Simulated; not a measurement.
Ge3N4 (P31c) from a database structure at its r2SCAN geometry, run at 2 levels of theory. Calculated for a static, non-magnetic cell.

The r2SCAN input:
```yaml
crystal:
  lattice:
    - [8.2147628276, 0.0, 0.0]
    - [-4.1073814138, 7.1141932948, 0.0]
    - [0.0, 0.0, 5.9398641258]
  atoms:
    - { symbol: Ge, position: [0.1674432949, 0.2533721321, 0.0234186604] }
    - { symbol: Ge, position: [0.488516751, 0.5708225659, 0.7271392548] }
    - { symbol: Ge, position: [0.2533721321, 0.1674432949, 0.5234186604] }
    - { symbol: Ge, position: [0.0823058149, 0.511483249, 0.7271392548] }
    - { symbol: Ge, position: [0.9176941851, 0.4291774341, 0.2271392548] }
    - { symbol: Ge, position: [0.8325567051, 0.0859288371, 0.5234186604] }
    - { symbol: Ge, position: [0.7466278679, 0.9140711629, 0.0234186604] }
    - { symbol: Ge, position: [0.511483249, 0.0823058149, 0.2271392548] }
    - { symbol: Ge, position: [0.4291774341, 0.9176941851, 0.7271392548] }
    - { symbol: Ge, position: [0.9140711629, 0.7466278679, 0.5234186604] }
    - { symbol: Ge, position: [0.5708225659, 0.488516751, 0.2271392548] }
    - { symbol: Ge, position: [0.0859288371, 0.8325567051, 0.0234186604] }
    - { symbol: "N", position: [0.6803201517, 0.9968279912, 0.7698736901] }
    - { symbol: "N", position: [0.0031720088, 0.6834921605, 0.7698736901] }
    - { symbol: "N", position: [0.6115296717, 0.6562842322, 0.9993819884] }
    - { symbol: "N", position: [0.0447545605, 0.3884703283, 0.9993819884] }
    - { symbol: "N", position: [0.3196798483, 0.3165078395, 0.2698736901] }
    - { symbol: "N", position: [0.9552454395, 0.3437157678, 0.4993819884] }
    - { symbol: "N", position: [0.6834921605, 0.0031720088, 0.2698736901] }
    - { symbol: "N", position: [0.0, 0.0, 0.0243512085] }
    - { symbol: "N", position: [0.3437157678, 0.9552454395, 0.9993819884] }
    - { symbol: "N", position: [0.3165078395, 0.3196798483, 0.7698736901] }
    - { symbol: "N", position: [0.9968279912, 0.6803201517, 0.2698736901] }
    - { symbol: "N", position: [0.6562842322, 0.6115296717, 0.4993819884] }
    - { symbol: "N", position: [0.0, 0.0, 0.5243512085] }
    - { symbol: "N", position: [0.6666666667, 0.3333333333, 0.1662140203] }
    - { symbol: "N", position: [0.3884703283, 0.0447545605, 0.4993819884] }
    - { symbol: "N", position: [0.3333333333, 0.6666666667, 0.6662140203] }
kpoints:
  mp_grid: { grid: [6, 6, 4] }
  band_path:
    path:
      - [0.0, 0.0, 0.0]
      - [0.5, 0.0, 0.0]
      - [0.3333333333, 0.3333333333, 0.0]
      - [0.0, 0.0, 0.5]
      - [0.5, 0.0, 0.5]
      - [0.3333333333, 0.3333333333, 0.5]
      - [0.322917, 0.338542, 0.005208]
    npoints: 1
hamiltonian:
  xc: r2scan
scf:
  occupations: { method: fixed }
  n_extra_bands: 11
output:
  forces: true
  stress: true
  eigenvalues: true
```

Main results, then, where recorded, the levels near the gap in eV from the Fermi energy (columns number the bands from 0), one row a point of the path (Γ, M, K, A, L, H, (0.323, 0.339, 0.005)):
```
Crystal: 28 atoms, lattice volume = 347.134 Å³
Symmetry: 6 space group operations
Space group: P31c (ITA 159)
```
```
Basis set: ecut = 500 eV, 8751 PW (Γ)
Bands: 135, of which v1, the nominal top of the filled ones, is band 124 counted from 1 (123 counted from 0)
k-points: 24 of 144 (time reversal used)
Free energy (F): -57796.446606 eV
Fermi energy:    8.397025 eV
--- Forces (eV/Å), atoms counted from 1 ---
  atom   1  Ge      0.00018      0.00047      0.00034
  atom   2  Ge      0.00016    -0.00015    -0.00046
  atom   3  Ge      0.00032      0.00039      0.00034
  atom   4  Ge    -0.00021    -0.00006    -0.00046
  atom   5  Ge      0.00016      0.00015    -0.00046
  atom   6  Ge    -0.00049      0.00008      0.00034
  atom   7  Ge    -0.00049    -0.00008      0.00034
  atom   8  Ge      0.00005    -0.00021    -0.00046
  atom   9  Ge      0.00005      0.00021    -0.00046
  atom  10  Ge      0.00018    -0.00047      0.00034
  atom  11  Ge    -0.00021      0.00006    -0.00046
  atom  12  Ge      0.00032    -0.00039      0.00034
  atom  13  N       0.00032      0.00019      0.00004
  atom  14  N     -0.00033      0.00019      0.00004
  atom  15  N       0.00041    -0.00013      0.00022
  atom  16  N     -0.00032    -0.00029      0.00022
  atom  17  N     -0.00033    -0.00019      0.00004
  atom  18  N       0.00041      0.00013      0.00022
  atom  19  N       0.00032    -0.00019      0.00004
  atom  20  N       0.00000      0.00000    -0.00052
  atom  21  N     -0.00010      0.00042      0.00022
  atom  22  N       0.00000    -0.00038      0.00004
  atom  23  N       0.00000      0.00038      0.00004
  atom  24  N     -0.00032      0.00029      0.00022
  atom  25  N       0.00000      0.00000    -0.00052
  atom  26  N       0.00000      0.00000      0.00001
  atom  27  N     -0.00010    -0.00042      0.00022
  atom  28  N       0.00000      0.00000      0.00001
--- Stress (GPa, compression-positive) ---
       -0.000644       0.000000       0.000000
        0.000000      -0.000644       0.000000
        0.000000       0.000000      -0.002725
  P = ⅓ Tr σ = -0.0013 GPa (-0.013 kbar)
```
```tsv
band_119	band_120	band_121	band_122	band_123	band_124	band_125	band_126
-0.641	-0.641	-0.625	-0.451	-0.046	2.772	4.434	4.434
-0.744	-0.706	-0.621	-0.537	-0.001	4.089	4.308	4.492
-0.863	-0.684	-0.625	-0.625	0.000	4.494	4.494	4.565
-0.754	-0.754	-0.754	-0.542	-0.542	4.844	4.844	5.594
-1.066	-0.807	-0.807	-0.498	-0.498	4.809	4.809	5.294
-1.000	-0.942	-0.903	-0.500	-0.500	4.835	5.146	5.146
-0.860	-0.684	-0.625	-0.622	0.000	4.486	4.489	4.570
```

r2SCAN gives an indirect gap of 2.77 eV, from k = (0.323, 0.339, 0.005) to Γ; the least direct gap is 2.82 eV at Γ.

Task: Another run on the same cell gave
```
Basis set: ecut = 420 eV, 6769 PW (Γ)
Bands: 135, of which v1, the nominal top of the filled ones, is band 124 counted from 1 (123 counted from 0)
k-points: 10 of 36 (time reversal used)
hybrid outer 1: dexx = +1.548e-1 eV, tail = 6.77e-4 eV
hybrid outer 2: dexx = +7.145e-6 eV, tail = 2.42e-7 eV, Δε = 2.36e-3 eV, ΔF = 3.65e-3 eV/Å
hybrid outer 3: dexx = +5.627e-9 eV, tail = 1.20e-8 eV, Δε = 9.73e-5 eV, ΔF = 3.33e-5 eV/Å
Free energy (F): -57695.480575 eV
Fermi energy:    7.375365 eV
--- Forces (eV/Å), atoms counted from 1 ---
  atom   1  Ge      0.00457      0.00954    -0.00976
  atom   2  Ge    -0.02510      0.01436      0.00573
  atom   3  Ge      0.00597      0.00873    -0.00976
  atom   4  Ge      0.02499      0.01455      0.00573
  atom   5  Ge    -0.02510    -0.01436      0.00573
  atom   6  Ge    -0.01055      0.00081    -0.00976
  atom   7  Ge    -0.01055    -0.00081    -0.00976
  atom   8  Ge      0.00011      0.02892      0.00573
  atom   9  Ge      0.00011    -0.02892      0.00573
  atom  10  Ge      0.00457    -0.00954    -0.00976
  atom  11  Ge      0.02499    -0.01455      0.00573
  atom  12  Ge      0.00597    -0.00873    -0.00976
  atom  13  N       0.00244    -0.03913    -0.01757
  atom  14  N       0.03267      0.02168    -0.01757
  atom  15  N     -0.00501      0.00338    -0.00956
  atom  16  N       0.00543      0.00265    -0.00956
  atom  17  N       0.03267    -0.02168    -0.01757
  atom  18  N     -0.00501    -0.00338    -0.00956
  atom  19  N       0.00244      0.03913    -0.01757
  atom  20  N       0.00000      0.00000      0.00087
  atom  21  N     -0.00042    -0.00603    -0.00956
  atom  22  N     -0.03511      0.01745    -0.01757
  atom  23  N     -0.03511    -0.01745    -0.01757
  atom  24  N       0.00543    -0.00265    -0.00956
  atom  25  N       0.00000      0.00000      0.00087
  atom  26  N       0.00000      0.00000      0.09265
  atom  27  N     -0.00042      0.00603    -0.00956
  atom  28  N       0.00000      0.00000      0.09265
--- Stress (GPa, compression-positive) ---
       -0.793934       0.000000       0.000000
        0.000000      -0.793934       0.000000
        0.000000       0.000000      -0.835787
  P = ⅓ Tr σ = -0.8079 GPa (-8.079 kbar)
```
```tsv
band_119	band_120	band_121	band_122	band_123	band_124	band_125	band_126
-0.649	-0.622	-0.622	-0.471	-0.046	4.520	6.174	6.174
-0.767	-0.701	-0.636	-0.547	-0.001	5.861	6.082	6.223
-0.880	-0.671	-0.646	-0.646	0.000	6.285	6.285	6.368
-0.756	-0.756	-0.756	-0.560	-0.560	6.673	6.673	7.390
-1.120	-0.820	-0.820	-0.503	-0.503	6.588	6.588	7.053
-1.042	-0.975	-0.930	-0.504	-0.504	6.601	6.923	6.923
-0.879	-0.672	-0.646	-0.642	0.000	6.279	6.280	6.372
```
Which level of theory and mesh gave it?

Result: It is PBE0, judged by the exchange loop and the size of the gap (a near hybrid could fit too), on 3×3×4; the blocks that differ from the first input, but for the band path:
```yaml
kpoints:
  mp_grid: { grid: [3, 3, 4] }
hamiltonian:
  xc: pbe0
```
PBE0 gives an indirect gap of 4.52 eV, from K to Γ; the least direct gap is 4.57 eV at Γ. The mean pressure at these positions is -0.8 GPa, compression counted positive. The stress of a hybrid is loosely converged here.

Small level splittings and stresses of the hybrids carry the error of their coarser meshes.

Totals of different functionals can't be compared.

The runs are scalar-relativistic, without spin-orbit coupling.

The meshes of the hybrids are coarse, so their gaps aren't converged to the digits shown.

Wall-clock times with 28 atoms in the input: r2SCAN single point, 5.9 s; PBE band structure, 8.2 s; PBE relaxation, 14 s; r2SCAN relaxation, 17 s; PBE0 single point, 3.3 min. They ran on one NVIDIA H100 GPU, with 4 threads of AMD EPYC 7R13 (Zen 3). Each time covers all that its run computed. The hosts were shared with other jobs. The program was a development build.
